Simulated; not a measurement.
The system is ZnCo3C.

```xyz
5
Lattice="3.7270 0.0000 0.0000 0.0000 3.7270 0.0000 0.0000 0.0000 3.7270" Properties=species:S:1:pos:R:3 pbc="T T T"
Zn    0.0000    0.0000    0.0000
Co    1.8635    0.0000    1.8635
Co    1.8635    1.8635    0.0000
Co    0.0000    1.8635    1.8635
C     1.8635    1.8635    1.8635
```

The cell comes from a database or a generator and needn't be the stable form of this composition.

Base run:

| Quantity | Value |
| --- | --- |
| Program | unnamed code |
| Functional | PBE |
| Potentials or basis | built-in PAW |
| Cutoff | 420 eV (not typed: the program's choice for these potentials) |
| k mesh | 7 × 7 × 7 |
| Occupations | fermi-dirac, width 0.05 eV |
| Spin | collinear spin, antiferromagnetic start |
| Starting moments | [0.0, 2.0, -2.0, 2.0, 0.0] μB |

Its results: band gap on the k mesh none (metal or under the smearing width); pressure 0.9 GPa.

**Question.** The run is repeated on the same cell with these changes: spin from collinear spin, antiferromagnetic start to no spin polarisation. What comes out?

**Answer.** Band gap on the k mesh none (metal or under the smearing width); pressure 0.4 GPa.

Caveats: the starting moments weren't kept (some runs).

Of two timed runs behind this (PBE single point; inputs of 5 atoms), the shorter needed 2.1 s of wall time and the longer 12 s, on 2 threads of Intel Xeon Platinum 8488C (Sapphire Rapids). Launch command: `dft run input.yaml --threads 2 --pin off --max-ram 5632MiB --backend cpu --events-out ev --progress --plain --runs-dir out`. The hosts were shared, and the program was a development build.
